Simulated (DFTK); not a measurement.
**TiAu under changes of volume**

One of the cells (17.228 Å³/atom); the others are scaled copies at fixed shape and fractional positions:

```
Au Ti
1.0
     3.25400    0.00000    0.00000
     0.00000    3.25400    0.00000
     0.00000    0.00000    3.25400
Au Ti
1 1
Direct
  0.00000 0.00000 0.00000
  0.50000 0.50000 0.50000
```

Measurements of this composition are mostly on another form, of space group No. 51.

```yaml
Program: DFTK 0.8.2
Functional: PBE
Potentials_or_basis: dojo.nc.sr.pbe.v0_4_1.standard.upf (PBE)
Cutoff: 1143 eV
k_mesh: 8 × 8 × 8
Occupations: fermi-dirac, width 0.05 eV
Spin: no spin polarisation
```

| volume (Å³/atom) | energy over the lowest point (meV/atom) | pressure (GPa) |
| --- | --- | --- |
| 16.194 | ? | ? |
| 16.538 | 17.81 | 7.6 |
| 16.883 | 5.38 | 4.2 |
| 17.228 | 0.00 | 1.1 |
| 17.572 | 0.90 | -1.7 |
| 17.917 | 7.42 | -4.2 |
| 18.261 | 18.92 | -6.4 |

What does the run at 16.194 Å³/atom give?

Energy over the lowest point 38.13 meV/atom; pressure 11.5 GPa.

Worked out: A Birch-Murnaghan fit of order 3 (a polynomial in V^(-2/3)) to the other rows has its minimum at 17.35 Å³/atom with B0 = V·E''(V) = 141 GPa and B' = 4.7. It gives 38.07 meV/atom at 16.194 Å³/atom, against the run's 38.13, and -dE/dV = 11.4 GPa, against 11.5.

Energies are extrapolated to zero smearing.

Run times: 7 timed runs behind this (PBE single point; inputs of 2 atoms) needed 56 to 77 s of wall time each (median 66 s), on one thread of AMD EPYC 7R43 (Zen 3). Launch command: `julia --threads=1 run.jl`. The hosts were shared with other jobs.
